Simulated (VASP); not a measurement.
BeH2O2 (Behoite (deuterated)), 20 atoms in the cell. The structure is orthorhombic, space group P2_12_12_1 (No. 19). The conventional cell has a = 4.536 Å, b = 4.632 Å, c = 7.038 Å, α = 90.00°, β = 90.00°, γ = 90.00°. Be (site symmetry 1) is surrounded by 4 O at 1.63 to 1.66 Å. Around H (site symmetry 1) lie 1 O at 0.99 Å. Around H (site symmetry 1) lie 1 O at 0.99 Å. O (site symmetry 1) is surrounded by 1 H at 0.99 Å. Around O (site symmetry 1) lie 1 H at 0.99 Å.  The cell isn't the ideal one: ions relaxed at fixed cell.

```yaml
Program: VASP 6.6.1
Task: single point
Functional: PBE
Potentials_or_basis: VASP PAW PBE potentials, release 64 (Be, H, O)
Cutoff: 520 eV
k_mesh: 5 × 5 × 3
Occupations: fermi-dirac, width 0.02 eV
Spin: no spin polarisation
Dipole_correction: no
Further_INCAR_settings: LREAL = Auto; ALGO = Fast; EDIFF = 1e-06; NBANDS = 48
```

Potentials or basis: VASP PAW PBE potentials, release 64 (Be, H, O).

The run is started by

```bash
$ cat potpaw_PBE.64/Be/POTCAR potpaw_PBE.64/H/POTCAR potpaw_PBE.64/O/POTCAR > POTCAR
$ mpirun -np 1 vasp_std > vasp.out
```

Hardware: 1 thread of Intel(R) Xeon(R) 6975P-C (Granite Rapids), with other jobs on the host.

Question: How long does it take, and how much memory?

Answer: Wall time 80 s on 1 thread of Intel(R) Xeon(R) 6975P-C (Granite Rapids), with other jobs on the host, peak memory 0.29 GiB. Counts: scf iterations 17, k points 18.
